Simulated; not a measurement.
## HfS3 (P2_1/m) under several functionals

Plane-wave DFT with scalar-relativistic PAW potentials. The same structure was relaxed (cell and atoms, symmetry kept) in separate runs at each level. Whether it is the stable form of this composition wasn't checked. No spin polarisation.

Task: How do the levels PBE, PBE+D3(BJ), PBEsol, r2SCAN compare?

Result:
```tsv
level	cutoff (eV)	k mesh	V (Å³/atom)	a (Å)	b (Å)	c (Å)	β (°)	gap (eV)	B0 (GPa)
PBE+D3(BJ)	420	6×8×4	19.976	5.055	3.580	8.899	97.106	1.03	–
PBEsol	420	6×8×4	20.249	5.039	3.568	9.079	97.088	0.89	–
r2SCAN	500	6×8×4	21.221	5.143	3.609	9.226	97.448	1.48	23
PBE	420	6×8×4	22.802	5.154	3.619	9.836	96.110	1.13	–
```

The usual order of volumes, PBEsol < PBE, holds here (20.249, 22.802 Å³/atom). As a rule PBEsol, built on the gradient expansion of slowly varying densities, lies between LDA and PBE; PBE's stronger gradient term for exchange weakens bonds. Adding D3 to PBE changes the volume by -12.4 %; the term is attractive, so it pulls cells in, most where layers or molecules are weakly bound. r2SCAN lies 6.9 % under PBE in volume. Each gap belongs to its own cell, so it mixes the functional's effect with that of the volume; gaps are the least found on the k mesh or on a band path.

Spin-orbit coupling is left out, which matters for the bands of heavy elements.

Timing: 6 of the runs behind this (inputs of 8 atoms) took 23 s to 3 min of wall time each (median 2.5 min), on 2 to 4 threads of various Arm Neoverse and Intel Xeon processors. Among them: PBE cell relaxation, 23 s on 2 threads; r2SCAN fixed-volume relaxation (2 runs), 2.7 to 3 min each on 2 threads. This isn't a like-for-like benchmark. The hosts were shared with other jobs. The program was a development build.
